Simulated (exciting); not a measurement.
A run of exciting sodium:

Contents of input.xml:

```xml
<input>
  <title>NdTe</title>
  <structure speciespath="./" tshift="false">
    <crystal scale="1">
      <basevect>0.000000000000 5.916732496203 5.916732496203</basevect>
      <basevect>5.916732496203 0.000000000000 5.916732496203</basevect>
      <basevect>5.916732496203 5.916732496203 0.000000000000</basevect>
    </crystal>
    <species speciesfile="Nd.xml" rmt="2.3">
      <atom coord="0.000000000000 0.000000000000 0.000000000000" bfcmt="0 0 -8"/>
    </species>
    <species speciesfile="Te.xml" rmt="2.3">
      <atom coord="0.500000000000 0.500000000000 0.500000000000" bfcmt="0 0 0"/>
    </species>
  </structure>
  <groundstate do="fromscratch" ngridk="7 7 7" rgkmax="9.5" gmaxvr="14" lmaxapw="10" lmaxmat="10" lmaxvr="8" xctype="GGA_PBE_SOL" stype="Fermi Dirac" swidth="0.00183747" nempty="26" ValenceRelativity="iora*" epsengy="1e-05" epspot="1e-05" maxscl="90" tforce="true" outputlevel="normal">
    <spin reducebf="0.5"/>
  </groundstate>
</input>
```

Potentials or basis: all-electron LAPW+lo, shipped species files, valence relativity iora*.

Command:

```console
$ OMP_NUM_THREADS=1 exciting_smp
```

Hardware: 1 thread of Intel(R) Xeon(R) Platinum 8488C (Sapphire Rapids), with other jobs on the host.

**Question.** Estimate the wall time of this run.

**Answer.** It took 4.7 min on 1 thread of Intel(R) Xeon(R) Platinum 8488C (Sapphire Rapids), with other jobs on the host, peak memory 0.2 GiB. Counts: scf iterations 29, plane waves 531.
